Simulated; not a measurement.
CdPbS2: what symmetry allows forces and stress to be

```xyz
4
Lattice="4.0916 0.0000 0.0000 0.0000 4.0916 0.0000 0.0000 0.0000 5.7944" Properties=species:S:1:pos:R:3 pbc="T T T"
Cd    0.0000    0.0000    0.0000
Pb    2.0458    2.1358    2.8972
S     0.0000    0.0000    2.8972
S     2.0458    2.0458    0.0000
```

The calculation used DFT PBE, scalar-relativistic, plane waves, PAW.

Plane waves to 420 eV, a k mesh through Γ of 10×10×6 on the computed 4-atom cell and Gaussian smearing (0.10 eV); no spin polarisation.

This distorted cell has space group Pmm2, with 4 operations.

**Question.** Without a calculation: in which directions can each atom feel a force?

**Answer.** A force must be left unchanged by every operation that keeps its atom in place, so it lies in the space that those operations leave fixed. Atoms that the group maps onto each other feel forces of one size.
| atom | site symmetry | operations at the site | equivalent to atom | allowed force (Cartesian) |
| --- | --- | --- | --- | --- |
| Cd1 | mm2 | 4 | 1 | along (0.00, 1.00, 0.00) |
| Pb2 | mm2 | 4 | 2 | along (0.00, 1.00, 0.00) |
| S3 | mm2 | 4 | 3 | along (0.00, 1.00, 0.00) |
| S4 | mm2 | 4 | 4 | along (0.00, 1.00, 0.00) |

That leaves 4 independent force components of 12, tied by 1 condition that the forces sum to zero, so 3 remain. A relaxation in this cell that keeps the symmetry moves the atoms in these directions alone.

**Question.** And the stress tensor?

**Answer.** It must be invariant under the point group, which leaves 3 independent components: yz, xz, xy vanish.

**Question.** Do the computed values obey this?

**Answer.** Yes. Forces (eV/Å):
```
Cd1  0.000  0.029  0.000
Pb2  0.000 -0.194  0.000
S3   0.000  0.147  0.000
S4   0.000  0.018  0.000
```

Stress (GPa, compression positive, xx yy zz yz xz xy): -0.25 -0.23 -0.66 0.00 0.00 0.00. The program imposes the same operations on density, forces and stress, so this confirms the analysis and is no independent test of the calculation.

Spin–orbit coupling is left out, which can shift energies with elements as heavy as these.

Run time: the PBE single point behind this (4 atoms in its input) took 26 s (wall time) on one thread (processor not recorded). The program was a development build.
